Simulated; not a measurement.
# ZnS: Ga on a Zn site

Method: DFT PBE, scalar-relativistic, plane waves, PAW. (420 eV cutoff, 2×2×2 k-mesh, Gaussian smearing of 0.01 eV, collinear spin)

Host crystal, relaxed:

```
CELL_PARAMETERS angstrom
1.92311 1.11031 9.44922
-1.92311 1.11031 9.44922
0.00000 -2.22062 9.44922
ATOMIC_POSITIONS crystal
Zn 0.99997 0.99997 0.99997
Zn 0.22225 0.22225 0.22225
Zn 0.44453 0.44453 0.44453
S 0.08330 0.08330 0.08330
S 0.52785 0.52785 0.52785
S 0.30543 0.30543 0.30543
```

Supercell of 42 atoms, rows in host cell vectors: -3 1 2; -2 3 -1; -2 1 0. Atoms relax at the host's cell, keeping the symmetry that the supercell leaves at the site. The cell is small, so energies carry finite-size errors of tenths of an eV. The host's Kohn–Sham gap is 2.06 eV. Atoms are taken from and returned to the elements' standard states.

Defect: Ga on a Zn site set at (0.000, 0.000, 0.000) of the host cell. Before relaxation its nearest neighbours are 4 S at 2.36 Å.

```tsv
charge	E_f at the valence band top (eV)	moment (μB)	largest move (Å)	atoms near the site
0	1.55	0.75	0.10	4 S at 2.46 Å
```

Fractional moments come from partly filled bands of the small cell.

Cost: 5 of the runs behind this (inputs of 2 to 42 atoms) took 10 s to 5.2 min of wall time each (median 25 s), on 1 to 10 threads of Intel Xeon 6975P-C (Granite Rapids) or Intel Xeon Platinum 8259CL (Skylake/Cascade Lake), where recorded. Some machines were shared, so the times are rough. The program was a development build.
